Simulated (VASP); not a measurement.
# BeSe (F-43m) in VASP: notebook

The runs below take BeSe through band structure, G0W0 quasiparticle levels, with LDA, PBEsol, PBE.

Everything below comes from runs of VASP 6.6.1. Logs are shortened: lines on timing, memory, paths and dates and some standing lists are left out, and cuts for length are marked.

### 1 Starting point

The structure is cubic, space group F-43m (No. 216). The conventional cell has a = 5.070 Å, b = 5.070 Å, c = 5.070 Å, α = 90.00°, β = 90.00°, γ = 90.00°. Se (site symmetry -43m) is surrounded by 4 Be at 2.20 Å. Around Be (site symmetry -43m) lie 4 Se at 2.20 Å.

### 2 Band structure, LDA

Input file INCAR:

```
PREC = Accurate
ENCUT = 520
EDIFF = 1E-6
ISMEAR = 0
SIGMA = 0.02
LREAL = F
LASPH = T
NELM = 60
ALGO = Normal
ISIF = 2
LWAVE = F
LCHARG = F
GGA = CA
NBANDS = 11
```

Input file KPOINTS:

```
regular mesh
0
Gamma
  10 10 10
```

Input file POSCAR:

```
BeSe
1.0
    0.0000000000      2.5350000000      2.5350000000
    2.5350000000      0.0000000000      2.5350000000
    2.5350000000      2.5350000000      0.0000000000
Se Be
1 1
Direct
    0.7500000000      0.7500000000      0.7500000000
    0.0000000000      0.0000000000      0.0000000000
```

Input file KPOINTS_OPT:

```
path GXWKGLUWLK,UX
15
line-mode
reciprocal
 0.0000000000  0.0000000000  0.0000000000  G
 0.5000000000  0.0000000000  0.5000000000  X

 0.5000000000  0.0000000000  0.5000000000  X
 0.5000000000  0.2500000000  0.7500000000  W

 0.5000000000  0.2500000000  0.7500000000  W
 0.3750000000  0.3750000000  0.7500000000  K

 0.3750000000  0.3750000000  0.7500000000  K
 0.0000000000  0.0000000000  0.0000000000  G

 0.0000000000  0.0000000000  0.0000000000  G
 0.5000000000  0.5000000000  0.5000000000  L

 0.5000000000  0.5000000000  0.5000000000  L
 0.6250000000  0.2500000000  0.6250000000  U

 0.6250000000  0.2500000000  0.6250000000  U
 0.5000000000  0.2500000000  0.7500000000  W

 0.5000000000  0.2500000000  0.7500000000  W
 0.5000000000  0.5000000000  0.5000000000  L

 0.5000000000  0.5000000000  0.5000000000  L
 0.3750000000  0.3750000000  0.7500000000  K

 0.6250000000  0.2500000000  0.6250000000  U
 0.5000000000  0.0000000000  0.5000000000  X
```

Potentials or basis: VASP PAW LDA potentials, release 64 (Se, Be).

On the command line:

```console
$ cat potpaw_LDA.64/Se/POTCAR potpaw_LDA.64/Be/POTCAR > POTCAR
$ mpirun -np 1 vasp_std > vasp.out
```

OUTCAR:

```text
PREC = Accurate
   ENCUT = 520
   EDIFF = 1E-6
   ISMEAR = 0
   LREAL = F
   LASPH = T
   NELM = 60
   ISIF = 2
   GGA = CA

 ion  position               nearest neighbor table
   1  0.750  0.750  0.750-   2 2.20   2 2.20   2 2.20   2 2.20
   2  0.000  0.000  0.000-   1 2.20   1 2.20   1 2.20   1 2.20

  LATTYP: Found a face centered cubic cell.
 ALAT       =     5.0700000000

  Lattice vectors:

 A1 = (   0.0000000000,   2.5350000000,   2.5350000000)
 A2 = (   2.5350000000,   0.0000000000,   2.5350000000)
 A3 = (   2.5350000000,   2.5350000000,   0.0000000000)

Analysis of symmetry for initial positions (statically):
=====================================================================
 Subroutine PRICEL returns:
 Original cell was already a primitive cell.

 Routine SETGRP: Setting up the symmetry group for a
 face centered cubic supercell.

 Subroutine GETGRP returns: Found 24 space group operations
 (whereof 24 operations were pure point group operations)
 out of a pool of 48 trial point group operations.

The static configuration has the point symmetry T_d .

Analysis of symmetry for dynamics (positions and initial velocities):
=====================================================================
 Subroutine PRICEL returns:
 Original cell was already a primitive cell.

 Routine SETGRP: Setting up the symmetry group for a
 face centered cubic supercell.

 Subroutine GETGRP returns: Found 24 space group operations
 (whereof 24 operations were pure point group operations)
 out of a pool of 48 trial point group operations.

The dynamic configuration has the point symmetry T_d .

 Subroutine INISYM returns: Found 24 space group operations
 (whereof 24 operations are pure point group operations),
 and found     1 'primitive' translations

----------------------------------------------------------------------------------------

                                     Primitive cell

  volume of cell :      32.5810

  direct lattice vectors                    reciprocal lattice vectors
     0.000000000  2.535000000  2.535000000    -0.197238659  0.197238659  0.197238659
     2.535000000  0.000000000  2.535000000     0.197238659 -0.197238659  0.197238659
     2.535000000  2.535000000  0.000000000     0.197238659  0.197238659 -0.197238659

  length of vectors
     3.585031381  3.585031381  3.585031381     0.341627378  0.341627378  0.341627378

  position of ions in fractional coordinates (direct lattice)
     0.750000000  0.750000000  0.750000000
     0.000000000  0.000000000  0.000000000

  ion indices of the primitive-cell ions
   primitive index   ion index
                 1           1
                 2           2

----------------------------------------------------------------------------------------

 KPOINTS: regular mesh

Automatic generation of k-mesh.
 Grid dimensions read from file:
 generate k-points for:   10   10   10

 Generating k-lattice:

  Cartesian coordinates                     Fractional coordinates (reciprocal lattice)
    -0.019723866  0.019723866  0.019723866     0.100000000  0.000000000  0.000000000
     0.019723866 -0.019723866  0.019723866     0.000000000  0.100000000  0.000000000
     0.019723866  0.019723866 -0.019723866     0.000000000  0.000000000  0.100000000

  Length of vectors
     0.034162738  0.034162738  0.034162738

  Shift w.r.t. Gamma in fractional coordinates (k-lattice)
     0.000000000  0.000000000  0.000000000

 Subroutine IBZKPT returns following result:
 ===========================================

 Found     47 irreducible k-points:

 Following reciprocal coordinates:
            Coordinates               Weight
  0.000000  0.000000  0.000000      1.000000
  0.100000  0.000000  0.000000      8.000000
  0.200000  0.000000  0.000000      8.000000
  0.300000  0.000000  0.000000      8.000000
  0.400000  0.000000  0.000000      8.000000
  0.500000  0.000000  0.000000      4.000000
[... 16 lines left out ...]
  0.300000  0.300000  0.000000      6.000000
  0.400000  0.300000  0.000000     24.000000
 [... further k-points ...]
   k-points           NKPTS =     47   k-points in BZ     NKDIM =     47   number of bands    NBANDS=     11
   number of dos      NEDOS =    301   number of ions     NIONS =      2
   total plane-waves  NPLWV =  21952
   dimension x,y,z NGX =    28 NGY =   28 NGZ =   28
   dimension x,y,z NGXF=    56 NGYF=   56 NGZF=   56
   ions per type =               1   1
   NGX,Y,Z   is equivalent  to a cutoff of  12.98, 12.98, 12.98 a.u.
   NGXF,Y,Z  is equivalent  to a cutoff of  25.97, 25.97, 25.97 a.u.
 SYSTEM =  unknown system
   PREC   = accura    normal or accurate (medium, high low for compatibility)
   ISTART =      0    job   : 0-new  1-cont  2-samecut
   ICHARG =      2    charge: 1-file 2-atom 10-const
   ISPIN  =      1    spin polarized calculation?
   LNONCOLLINEAR =      F non collinear calculations
   LSORBIT =      F    spin-orbit coupling
   LASPH  =      T    aspherical Exc in radial PAW
   ENCUT  =  520.0 eV  38.22 Ry    6.18 a.u.   6.67  6.67  6.67*2*pi/ulx,y,z
   NELM   =     60;   NELMIN=  2; NELMDL= -5     # of ELM steps
   EDIFF  = 0.1E-05   stopping-criterion for ELM
   LREAL  =      F    real-space projection
   EDIFFG = 0.1E-04   stopping-criterion for IOM
   NSW    =      0    number of steps for IOM
   IBRION =     -1    ionic relax: 0-MD 1-quasi-New 2-CG
   NFREE  =      0    steps in history (QN), initial steepest desc. (CG)
   ISIF   =      2    stress and relaxation
   ISYM   =      2    0-nonsym 1-usesym 2-fastsym
   POTIM  = 0.5000    time-step for ionic-motion
   TEBEG  =    0.0;   TEEND  =   0.0 temperature during run
   PSTRESS=    0.0 pullay stress
   NELECT =       8.0000    total number of electrons
   NUPDOWN=      -1.0000    fix difference up-down
   EMIN   =  10.00;   EMAX   =-10.00  energy-range for DOS
   EFERMI =   0.00;   METHOD = LEGACY
   ISMEAR =     0;   SIGMA  =   0.02  broadening in eV -4-tet -1-fermi 0-gaus
   EFERMI_NEDOS =   21; number of points for ismear=-14 and -15
   IALGO  =     38    algorithm
   IMIX   =      4    mixing-type and parameters
     AMIX     =   0.40;   BMIX     =  1.00
     AMIX_MAG =   1.60;   BMIX_MAG =  1.00
  volume/ion in A,a.u.               =      16.29       109.93
  Fermi-wavevector in a.u.,A,eV,Ry     =   1.025141  1.937235 14.298549  1.050914
  Thomas-Fermi vector in A             =   2.158965
   LORBIT       =      0    0 simple, 1 ext, 2 COOP (PROOUT), +10 PAW based schemes
   GGA     = CA    functional components
   LHFCALC =     F    Hartree Fock is set to
   AEXX    =    0.0000 exact exchange contribution
   IVDW    =     0    specifies the selected vdW correction
   LEPSILON=     F    determine dielectric tensor
   LRPA    =     F    only Hartree local field effects (RPA)
 non-spin polarized calculation
 Gauss-broadening in eV      SIGMA  =   0.02
  energy-cutoff  :      520.00
  volume of cell :       32.58
 maximum number of plane-waves:       899
   NGX = 13   NGY = 13   NGZ = 13

 number of electron       7.9999999 magnetization

 Free energy of the ion-electron system (eV)
  ---------------------------------------------------
  ext. energy  EPLUGINS =         0.00000000
  ---------------------------------------------------
  free energy    TOTEN  =       -10.00959274 eV

  energy without entropy =      -10.00959274  energy(sigma->0) =      -10.00959274

 E-fermi :   3.8590     XC(G=0):  -9.8398

 val. band max:        3.7469875399   @ k =   0.0000   0.0000   0.0000
 cond. band min:       6.1225930190   @ k =   0.5000   0.5000   0.0000
 fundamental gap:      2.3756054790
 Fermi energy:         3.8589789027

 k-point     1 :       0.0000    0.0000    0.0000
  band No.  band energies     occupation
      1     -10.3545      2.00000
      2       3.7470      2.00000
      3       3.7470      2.00000
      4       3.7470      2.00000
      5       8.2638      0.00000
      6       8.6787      0.00000
      7       8.6787      0.00000
      8       8.6787      0.00000
      9      15.8386      0.00000
     10      16.4276      0.00000
     11      16.4276      0.00000

 k-point     2 :       0.1000    0.0000    0.0000
  band No.  band energies     occupation
      1     -10.2493      2.00000
      2       2.7825      2.00000
      3       3.5939      2.00000
      4       3.5939      2.00000
      5       8.3405      0.00000
      6       8.9286      0.00000
      7       8.9286      0.00000
      8       9.5917      0.00000
      9      15.6219      0.00000
     10      15.6219      0.00000
     11      15.9129      0.00000

 k-point     3 :       0.2000    0.0000    0.0000
  band No.  band energies     occupation
      1      -9.9503      2.00000
      2       1.0330      2.00000
      3       3.2540      2.00000
      4       3.2540      2.00000
      5       8.2996      0.00000
      6       9.4271      0.00000
      7       9.4271      0.00000
      8      11.3992      0.00000
      9      14.9993      0.00000
     10      14.9993      0.00000
     11      15.8363      0.00000

 k-point     4 :       0.3000    0.0000    0.0000
  band No.  band energies     occupation
      1      -9.5185      2.00000
      2      -0.6150      2.00000
      3       2.9138      2.00000
      4       2.9138      2.00000
      5       8.2340      0.00000
      6       9.7065      0.00000
      7       9.7065      0.00000
      8      12.9270      0.00000
      9      15.4013      0.00000
     10      15.4013      0.00000
     11      15.7837      0.00000
[... 239 lines left out ...]
 k-point    22 :      -0.2000    0.2000    0.0000
  band No.  band energies     occupation
      1      -9.3720      2.00000
      2      -0.2851      2.00000
      3       1.2018      2.00000
      4       2.9784      2.00000
      5       9.0931      0.00000
      6      10.0507      0.00000
      7      10.4921      0.00000
      8      11.7034      0.00000
      9      13.8130      0.00000
     10      16.6028      0.00000
     11      18.0561      0.00000

 k-point    23 :       0.3000    0.3000    0.0000
  band No.  band energies     occupation
      1      -9.2383      2.00000
      2       0.0059      2.00000
      3       1.6150      2.00000
      4       1.6150      2.00000
      5       7.0234      0.00000
      6       8.9188      0.00000
      7      12.7750      0.00000
      8      12.7750      0.00000
      9      15.1118      0.00000
     10      18.3322      0.00000
     11      18.6486      0.00000

 k-point    24 :       0.4000    0.3000    0.0000
  band No.  band energies     occupation
      1      -8.9026      2.00000
      2      -0.7169      2.00000
      3       1.1035      2.00000
      4       1.3837      2.00000
      5       7.0274      0.00000
      6       8.8201      0.00000
      7      13.1366      0.00000
      8      13.3483      0.00000
      9      16.7287      0.00000
     10      18.5672      0.00000
     11      19.0824      0.00000

 [... further k-points ...]

------------------------ aborting loop because EDIFF is reached ----------------------------------------

  FORCE on cell =-STRESS in cart. coord.  units (eV):
  Direction    XX          YY          ZZ          XY          YZ          ZX
  --------------------------------------------------------------------------------------
  -------------------------------------------------------------------------------------
  Total        0.1767838      0.1767838      0.1767838      0.0000000      0.0000000     -0.0000000
  in kB        8.6933877      8.6933877      8.6933877      0.0000000      0.0000000     -0.0000000
  external PRESSURE =       8.6933877 kB  Pullay stress =       0.0000000 kB

 VOLUME and BASIS-vectors are now :
 -----------------------------------------------------------------------------
  energy-cutoff  :      520.00
  volume of cell :       32.58
      direct lattice vectors                 reciprocal lattice vectors
     0.000000000  2.535000000  2.535000000    -0.197238659  0.197238659  0.197238659
     2.535000000  0.000000000  2.535000000     0.197238659 -0.197238659  0.197238659
     2.535000000  2.535000000  0.000000000     0.197238659  0.197238659 -0.197238659

 POSITION                                       TOTAL-FORCE (eV/Angst)
 -----------------------------------------------------------------------------------
      3.80250      3.80250      3.80250         0.000000      0.000000      0.000000
      0.00000      0.00000      0.00000        -0.000000     -0.000000     -0.000000
 -----------------------------------------------------------------------------------
    total drift:                                0.000000      0.000000      0.000000

  FREE ENERGIE OF THE ION-ELECTRON SYSTEM (eV)
  ---------------------------------------------------
  free  energy   TOTEN  =       -10.0095927398 eV

  energy  without entropy=      -10.0095927398  energy(sigma->0) =      -10.00959274
```

It took 21 s on 1 thread of Intel Xeon Platinum 8559C (Emerald Rapids), shared host; peak memory 0.15 GiB.

What came out:

```yaml
Free_energy: -10.0096 eV
Pressure: 0.9 GPa
Band_gap_on_the_k_mesh: 2.38 eV, indirect (least direct gap 4.52 eV)
Band_gap_along_the_path: 2.38 eV, indirect (least direct gap 4.52 eV)
```

Levels at the corners of the path, in eV from the valence-band top:
```csv
point,band 2,band 3,band 4,band 5,band 6,band 7
Γ,0.00,0.00,0.00,4.52,4.93,4.93
X,-5.30,-2.83,-2.83,2.38,4.12,11.92
X,-5.30,-2.83,-2.83,2.38,4.12,11.92
W,-4.55,-4.08,-3.54,6.06,7.15,7.25
W,-4.55,-4.08,-3.54,6.06,7.15,7.25
K,-4.84,-4.31,-2.37,3.59,6.81,9.82
K,-4.84,-4.31,-2.37,3.59,6.81,9.82
Γ,0.00,0.00,0.00,4.52,4.93,4.93
Γ,0.00,0.00,0.00,4.52,4.93,4.93
L,-6.01,-1.15,-1.15,4.41,5.90,5.90
L,-6.01,-1.15,-1.15,4.41,5.90,5.90
U,-4.84,-4.31,-2.37,3.59,6.81,9.82
U,-4.84,-4.31,-2.37,3.59,6.81,9.82
W,-4.55,-4.08,-3.54,6.06,7.15,7.25
W,-4.55,-4.08,-3.54,6.06,7.15,7.25
L,-6.01,-1.15,-1.15,4.41,5.90,5.90
L,-6.01,-1.15,-1.15,4.41,5.90,5.90
K,-4.84,-4.31,-2.37,3.59,6.81,9.82
U,-4.84,-4.31,-2.37,3.59,6.81,9.82
X,-5.30,-2.83,-2.83,2.38,4.12,11.92
```

### 3 Band structure, PBEsol

INCAR: that of step 2 with these lines changed.

```diff
@@ -12,3 +12,3 @@
 LCHARG = F
-GGA = CA
+GGA = PS
 NBANDS = 11
```

KPOINTS is that of step 2.

POSCAR is that of step 2.

KPOINTS_OPT is that of step 2.

Potentials or basis: VASP PAW PBE potentials, release 64 (Se, Be).

On the command line:

```console
$ cat potpaw_PBE.64/Se/POTCAR potpaw_PBE.64/Be/POTCAR > POTCAR
$ mpirun -np 1 vasp_std > vasp.out
```

Run time: 24 s. Hardware: 1 thread of Intel Xeon Platinum 8559C (Emerald Rapids), shared host; peak memory 0.17 GiB.

It converged, with:

- Free energy: -9.4373 eV
- Pressure: 3.3 GPa
- Band gap on the k mesh: 2.37 eV, indirect (least direct gap 4.55 eV)
- Band gap along the path: 2.37 eV, indirect (least direct gap 4.55 eV)

Levels at the corners of the path, in eV from the valence-band top:
```csv
point,band 2,band 3,band 4,band 5,band 6,band 7
Γ,0.00,0.00,0.00,4.55,4.96,4.96
X,-5.34,-2.84,-2.84,2.37,4.09,12.04
X,-5.34,-2.84,-2.84,2.37,4.09,12.04
W,-4.60,-4.09,-3.56,6.05,7.20,7.28
W,-4.60,-4.09,-3.56,6.05,7.20,7.28
K,-4.88,-4.32,-2.37,3.58,6.82,9.89
K,-4.88,-4.32,-2.37,3.58,6.82,9.89
Γ,0.00,0.00,0.00,4.55,4.96,4.96
Γ,0.00,0.00,0.00,4.55,4.96,4.96
L,-6.05,-1.15,-1.15,4.41,5.91,5.91
L,-6.05,-1.15,-1.15,4.41,5.91,5.91
U,-4.88,-4.32,-2.37,3.58,6.82,9.89
U,-4.88,-4.32,-2.37,3.58,6.82,9.89
W,-4.60,-4.09,-3.56,6.05,7.20,7.28
W,-4.60,-4.09,-3.56,6.05,7.20,7.28
L,-6.05,-1.15,-1.15,4.41,5.91,5.91
L,-6.05,-1.15,-1.15,4.41,5.91,5.91
K,-4.88,-4.32,-2.37,3.58,6.82,9.89
U,-4.88,-4.32,-2.37,3.58,6.82,9.89
X,-5.34,-2.84,-2.84,2.37,4.09,12.04
```

Caveat: the PAW data sets were made with another functional, which shifts forces and pressure a little.

[end of part 1 of 2]
